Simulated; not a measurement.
## Rb2S: do energies and stresses tell the same story?

Theory: DFT PBE, scalar-relativistic, plane waves, PAW.

Cutoff 420 eV; k points 6×6×6 on the computed 3-atom cell (Γ-centred); Gaussian smearing, width 0.02 eV; no spin polarisation.

Relaxed cell: Fm-3m, a = 7.832 Å, b = 7.832 Å, c = 7.832 Å, α = 90.00°, β = 90.00°, γ = 90.00°, 3 atoms in the primitive cell. Whether it is the stable form of this composition wasn't checked.

Energies at zero smearing and pressures from the stress tensor, at volumes with shape and atoms relaxed:
| V (Å³/atom) | E − E(first) (meV/atom) | P (GPa) |
| --- | --- | --- |
| 35.235 | 0.00 | 2.664 |
| 36.437 | -16.75 | 1.827 |
| 37.638 | -27.71 | 1.117 |
| 38.839 | -33.76 | 0.515 |
| 40.040 | -35.66 | 0.004 |
| 41.242 | -34.02 | -0.430 |
| 42.443 | -29.37 | -0.799 |
| 44.044 | -19.28 | -1.206 |

Problem. Check P = −dE/dV between neighbouring volumes, and get the bulk modulus from the pressures alone.

Solution. With 1 eV/Å³ = 160.2 GPa:
```json
{"middle V (Å³/atom)": "35.836", "−ΔE/ΔV (GPa)": "2.234", "mean P (GPa)": "2.246"}
{"middle V (Å³/atom)": "37.037", "−ΔE/ΔV (GPa)": "1.462", "mean P (GPa)": "1.472"}
{"middle V (Å³/atom)": "38.239", "−ΔE/ΔV (GPa)": "0.808", "mean P (GPa)": "0.816"}
{"middle V (Å³/atom)": "39.440", "−ΔE/ΔV (GPa)": "0.253", "mean P (GPa)": "0.260"}
{"middle V (Å³/atom)": "40.641", "−ΔE/ΔV (GPa)": "-0.219", "mean P (GPa)": "-0.213"}
{"middle V (Å³/atom)": "41.842", "−ΔE/ΔV (GPa)": "-0.619", "mean P (GPa)": "-0.614"}
{"middle V (Å³/atom)": "43.244", "−ΔE/ΔV (GPa)": "-1.010", "mean P (GPa)": "-1.002"}
```

The two differ by 0.012 GPa at most. The mean of two end pressures misses the average over a step by about ΔV² P″/12, up to 0.011 GPa here; with that taken off 0.000 GPa remains. Around V = 40.040 Å³/atom, the two neighbours give B = −V ΔP/ΔV = 40.040 × 0.945 / 2.402 = 15.8 GPa, against B0 = 15.7 GPa from the Birch–Murnaghan fit of the energies.

Cost: 9 runs of about 0.8 core-minutes in all, on Intel Xeon Platinum 8488C (Sapphire Rapids) (shared hosts).